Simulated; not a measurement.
# ¹⁰⁵Pd nuclear quadrupole resonance in SrPd₃O₄

Cell: a computed structure from the Materials Project (it need not be an observed phase), taken as it stands.

Space group Pm-3n (No. 223); a = 5.8497 Å.

| site | Wyckoff | site symmetry | x | y | z |
| --- | --- | --- | --- | --- | --- |
| Sr | 2a | m-3. | 0.5000 | 0.5000 | 0.5000 |
| Pd | 6c | -4m.2 | 0.7500 | 0.0000 | 0.5000 |
| O | 8e | .32 | 0.7500 | 0.2500 | 0.2500 |

One atom of each set is listed.

All values are calculated (DFT, PBE, plane waves and PAW, scalar-relativistic, 420 eV cutoff, Γ-centred 6×6×6 k-points, Fermi–Dirac smearing 0.05 eV), not measured.

¹⁰⁵Pd: I = 5/2, Q = 660.0 mb (year-2017 value). Static lattice, zero field.

Problem. Predict the zero-field ¹⁰⁵Pd lines of each site.

Solution. For I = 5/2 and η = 0 the lines are 3|C_Q|/20 and twice that; η pulls their ratio below 2.

| site | atoms | V_zz (10²¹ V/m²) | C_Q (MHz) | η | line frequencies (MHz) |
| --- | --- | --- | --- | --- | --- |
| Pd | 6 | -8.40 | -134 | 0.00 | 20.1, 40.2 |

An axis of threefold or higher order runs through Pd, so V_zz lies along it and η is zero.

The run finds no gap above 0.1 eV (a metal, or nearly one), so the gradients can move by 10 % or more with the k-mesh. Without spin–orbit coupling (the program notes it for Pd) the gradients can shift by some per cent, and by up to a factor of two, as the program warns. With these PAW files V_zz is typically within 2 to 3 % of all-electron values, but misses above 10 % occur on Pd. Semilocal functionals make gaps too small and can close them, so the real compound need not be a metal.

Run time: the run behind this (16 atoms in its input) took 20 s (wall time) on one thread of Intel Xeon 6975P-C (Granite Rapids). Command: `dft run input.yaml --threads 1 --pin off --max-ram 2560MiB --backend cpu --events-out ev --progress --plain --runs-dir out`. The host was shared, and the program was a development build.
